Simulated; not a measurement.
Geometry optimisation: input, command and trajectory.

```yaml
crystal:
  lattice:
    - [5.1710661204, 2.9855164166, 3.9943183401]
    - [-5.1710661204, 2.9855164166, 3.9943183401]
    - [0.0, -5.9710328332, 3.99431834]
  atoms:
    - { symbol: Te, position: [0.2845877069, 0.2845877069, 0.2845877069] }
    - { symbol: Te, position: [0.7154122931, 0.7154122931, 0.7154122931] }
    - { symbol: Te, position: [0.8823088229, 0.6176564083, 0.2405272254] }
    - { symbol: Te, position: [0.2405272254, 0.8823088229, 0.6176564083] }
    - { symbol: Te, position: [0.6176564083, 0.2405272254, 0.8823088229] }
    - { symbol: Te, position: [0.1176911771, 0.3823435917, 0.7594727746] }
    - { symbol: Te, position: [0.7594727746, 0.1176911771, 0.3823435917] }
    - { symbol: Te, position: [0.3823435917, 0.7594727746, 0.1176911771] }
    - { symbol: Mo, position: [0.9529239895, 0.2522808902, 0.0806298527] }
    - { symbol: Mo, position: [0.0806298527, 0.9529239895, 0.2522808902] }
    - { symbol: Mo, position: [0.2522808902, 0.0806298527, 0.9529239895] }
    - { symbol: Mo, position: [0.0470760105, 0.7477191098, 0.9193701473] }
    - { symbol: Mo, position: [0.9193701473, 0.0470760105, 0.7477191098] }
    - { symbol: Mo, position: [0.7477191098, 0.9193701473, 0.0470760105] }
basis:
  ecutwfc: 420
kpoints:
  mp_grid: { grid: [6, 6, 6] }
hamiltonian:
  xc: pbe
scf:
  occupations: { method: gaussian, width: 0.1 }
output:
  forces: true
  stress: true
  eigenvalues: true
relax:
  adjacent_minimum: "off"
  f_tol: 0.005
  max_steps: 80
  cell: { stress_tol: 0.05 }
```

```bash
dft run input.yaml --threads 4 --pin off --max-ram 10240MiB --backend cpu --events-out ev --progress --plain --runs-dir out
```

Computed with an electronic-structure code, DFT PBE, scalar-relativistic, plane waves, PAW.

Of 4 frames 3 are shown, positions in Å and forces in eV/Å; the SCF threshold varies from step to step. Steps run on the plane waves of an earlier cell, with a Pulay correction in the pressure. The basis is chosen afresh for the last frame, the zero of the energies, and at times for earlier ones too; energy and pressure step there, also at an unchanged geometry.

```xyz
14
Lattice="5.1711 2.9855 3.9943 -5.1711 2.9855 3.9943 0.0000 -5.9710 3.9943" Properties=species:S:1:pos:R:3:forces:R:3 pbc="T T T" step=1 free_energy_over_end_meV_per_atom=0.02 pressure_GPa=-0.01
Te    0.0000    0.0000    3.4102    0.0000    0.0000    0.0012
Te    0.0000    0.0000    8.5728    0.0000    0.0000   -0.0012
Te    1.3685    3.0420    6.9521    0.0104   -0.0024   -0.0021
Te   -3.3187   -0.3358    6.9521   -0.0032    0.0102   -0.0021
Te    1.9502   -2.7062    6.9521   -0.0073   -0.0079   -0.0021
Te   -1.3685   -3.0420    5.0309   -0.0104    0.0024    0.0021
Te    3.3187    0.3358    5.0309    0.0032   -0.0102    0.0021
Te   -1.9502    2.7062    5.0309    0.0073    0.0079    0.0021
Mo    3.6231    3.1167    5.1360   -0.0130    0.0055    0.0233
Mo   -4.5107    1.5793    5.1360    0.0018   -0.0140    0.0233
Mo    0.8876   -4.6960    5.1360    0.0113    0.0085    0.0233
Mo   -3.6231   -3.1167    6.8469    0.0130   -0.0055   -0.0233
Mo    4.5107   -1.5793    6.8469   -0.0018    0.0140   -0.0233
Mo   -0.8876    4.6960    6.8469   -0.0113   -0.0085   -0.0233
14
Lattice="5.1674 2.9834 3.9883 -5.1674 2.9834 3.9883 0.0000 -5.9668 3.9883" Properties=species:S:1:pos:R:3:forces:R:3 pbc="T T T" step=2 free_energy_over_end_meV_per_atom=0.00 pressure_GPa=-0.01
Te    0.0000    0.0000    3.4134    0.0000    0.0000   -0.0074
Te    0.0000    0.0000    8.5514    0.0000    0.0000    0.0074
Te    1.3695    3.0372    6.9440   -0.0066    0.0079    0.0044
Te   -3.3150   -0.3326    6.9440   -0.0035   -0.0097    0.0044
Te    1.9456   -2.7046    6.9440    0.0102    0.0018    0.0044
Te   -1.3695   -3.0372    5.0208    0.0066   -0.0079   -0.0044
Te    3.3150    0.3326    5.0208    0.0035    0.0097   -0.0044
Te   -1.9456    2.7046    5.0208   -0.0102   -0.0018   -0.0044
Mo    3.6192    3.1153    5.1333    0.0076   -0.0008   -0.0153
Mo   -4.5075    1.5767    5.1333   -0.0031    0.0069   -0.0153
Mo    0.8883   -4.6919    5.1333   -0.0044   -0.0062   -0.0153
Mo   -3.6192   -3.1153    6.8316   -0.0076    0.0008    0.0153
Mo    4.5075   -1.5767    6.8316    0.0031   -0.0069    0.0153
Mo   -0.8883    4.6919    6.8316    0.0044    0.0062    0.0153
14
Lattice="5.1695 2.9846 3.9902 -5.1695 2.9846 3.9902 0.0000 -5.9693 3.9902" Properties=species:S:1:pos:R:3:forces:R:3 pbc="T T T" step=4 free_energy_over_end_meV_per_atom=0.00 pressure_GPa=0.00
Te    0.0000    0.0000    3.4118    0.0000    0.0000    0.0014
Te    0.0000    0.0000    8.5588    0.0000    0.0000   -0.0014
Te    1.3698    3.0406    6.9467   -0.0003   -0.0012   -0.0005
Te   -3.3181   -0.3340    6.9467    0.0012    0.0003   -0.0005
Te    1.9483   -2.7066    6.9467   -0.0009    0.0009   -0.0005
Te   -1.3698   -3.0406    5.0239    0.0003    0.0012    0.0005
Te    3.3181    0.3340    5.0239   -0.0012   -0.0003    0.0005
Te   -1.9483    2.7066    5.0239    0.0009   -0.0009    0.0005
Mo    3.6214    3.1161    5.1340   -0.0004   -0.0007   -0.0006
Mo   -4.5093    1.5782    5.1340    0.0008    0.0000   -0.0006
Mo    0.8879   -4.6943    5.1340   -0.0004    0.0007   -0.0006
Mo   -3.6214   -3.1161    6.8366    0.0004    0.0007    0.0006
Mo    4.5093   -1.5782    6.8366   -0.0008    0.0000    0.0006
Mo   -0.8879    4.6943    6.8366    0.0004   -0.0007    0.0006
```

The run took 4.1 min on 4 threads of Arm Neoverse N1, with other jobs on the host, peak memory 2 GiB.